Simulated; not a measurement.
# TiRh3 under changes of volume

One of the cells (13.958 Å³/atom); the others are scaled copies at fixed shape and fractional positions:

```
Rh Ti
1.0
     3.82200    0.00000    0.00000
     0.00000    3.82200    0.00000
     0.00000    0.00000    3.82200
Rh Ti
3 1
Direct
  0.50000 0.50000 0.00000
  0.50000 0.00000 0.50000
  0.00000 0.50000 0.50000
  0.00000 0.00000 0.00000
```

```yaml
Program: an electronic-structure code
Functional: PBEsol
Potentials_or_basis: built-in PAW
Cutoff: "420 eV (not typed: the program's choice for these potentials)"
k_mesh: 7 × 7 × 7
Occupations: fermi-dirac, width 0.05 eV
Spin: no spin polarisation
```

| volume (Å³/atom) | energy over the lowest point (meV/atom) | pressure (GPa) |
| --- | --- | --- |
| 13.120 | 22.74 | 12.9 |
| 13.399 | ? | ? |
| 13.678 | 0.00 | 0.8 |
| 13.958 | 3.25 | -4.3 |
| 14.237 | 14.85 | -8.8 |
| 14.516 | 33.83 | -12.8 |
| 14.795 | 59.37 | -16.3 |

Question: What does the run at 13.399 Å³/atom give?

Answer: Energy over the lowest point 6.10 meV/atom; pressure 6.5 GPa.

Worked out: A Birch-Murnaghan fit of order 3 (a polynomial in V^(-2/3)) to the other rows has its minimum at 13.72 Å³/atom with B0 = V·E''(V) = 260 GPa and B' = 4.8. It gives 6.10 meV/atom at 13.399 Å³/atom, against the run's 6.10, and -dE/dV = 6.4 GPa, against 6.5.

Energies are extrapolated to zero smearing.

Caveats: the PAW data sets come from PBE, with cores solved anew for the run's functional, which leaves a small shift of forces and pressure.

Time and hardware: 7 timed runs behind this (PBEsol single point; inputs of 4 atoms) needed 1.5 to 2.1 s of wall time each (median 1.6 s), on one thread of Intel Xeon at 2.3 GHz. Launch command: `dft run input.yaml --threads 1 --pin off --max-ram 3584MiB --backend cpu --events-out ev --progress --plain --runs-dir out`. The hosts were shared with other jobs. The program was a development build.
